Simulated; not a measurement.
MgBr2 (started from an entry of an open crystallographic database), relaxed with r2SCAN+rVV10 in a plane-wave code. Space group P-3m1 (No. 164), trigonal; a = 3.827 Å, c = 6.270 Å in the conventional setting, 26.51 Å³ an atom. Around Mg lie 6 Br at 2.67 Å; around Br lie 3 Mg at 2.67 Å.

The axes x, y and z are those of this cell:
```
CELL_PARAMETERS angstrom
3.82723 0.00000 0.00000
-1.91361 3.31448 0.00000
0.00000 0.00000 6.27047
ATOMIC_POSITIONS crystal
Mg 0.00000 0.00000 0.00000
Br 0.33333 0.66667 0.23920
Br 0.66667 0.33333 0.76080
```

Unstrained: The PBE gap is direct at Γ: 4.364 eV. r2SCAN gives a direct gap of 5.204 eV at Γ. With HSE06 the gap is 5.585 eV and direct, at Γ. Meshes: PBE 12×12×4, r2SCAN 12×12×4, HSE06 6×6×4. Strains are changes of length per length, and xy shears are angles. After each strain the atoms were relaxed again with r2SCAN+rVV10 in this cell and within any symmetry left, so distortions that break it or need a larger cell weren't tested; points keep the names that they have in the unstrained zone. (Simulation; spin polarisation is off.)

Task: Estimate what xy shear, engineering strain (angle) +0.71 % does to the gap.

Result: PBE: the gap goes from 4.364 to 4.364 eV (0.000 eV). r2SCAN: the gap goes from 5.204 to 5.203 eV (-0.001 eV). HSE06: the gap goes from 5.585 to 5.585 eV (0.000 eV).

Task: Estimate what uniaxial +5.0 % along y, other directions held does to the gap.

Result: PBE: the gap goes from 4.364 to 4.069 eV (-0.295 eV). r2SCAN: the gap goes from 5.204 to 4.883 eV (-0.321 eV). HSE06: the gap goes from 5.585 to 5.273 eV (-0.312 eV).

Task: Apply uniaxial +3.68 % along x, other directions held. How far does the gap move, against the unstrained cell?

Result: PBE: the gap goes from 4.364 to 4.140 eV (-0.224 eV). r2SCAN: the gap goes from 5.204 to 4.961 eV (-0.243 eV). HSE06: the gap goes from 5.585 to 5.349 eV (-0.236 eV).

Task: Apply isotropic +0.9 % on every length. How far does the gap move, against the unstrained cell?

Result: PBE: the gap goes from 4.364 to 4.293 eV (-0.071 eV). r2SCAN: the gap goes from 5.204 to 5.123 eV (-0.081 eV). HSE06: the gap goes from 5.585 to 5.509 eV (-0.076 eV).

The runs are scalar-relativistic, without spin-orbit coupling.

The meshes of the hybrids are coarse, so their gaps aren't converged to the digits shown.

Wall time of the runs with 3 atoms in the input: PBE single point (5 runs), 1.7 to 5.9 s each; r2SCAN single point (5 runs), 4.1 to 15 s each; HSE06 single point (5 runs), 34 to 67 s each. They ran on 4 threads of Arm Neoverse V1. Launch command: `dft run input.yaml --threads 4 --pin off --max-ram 4608MiB --backend cpu --events-out ev --progress --plain --runs-dir out`. Each time covers all that its run computed. The hosts were shared, so the times are rough. The program was a development build.
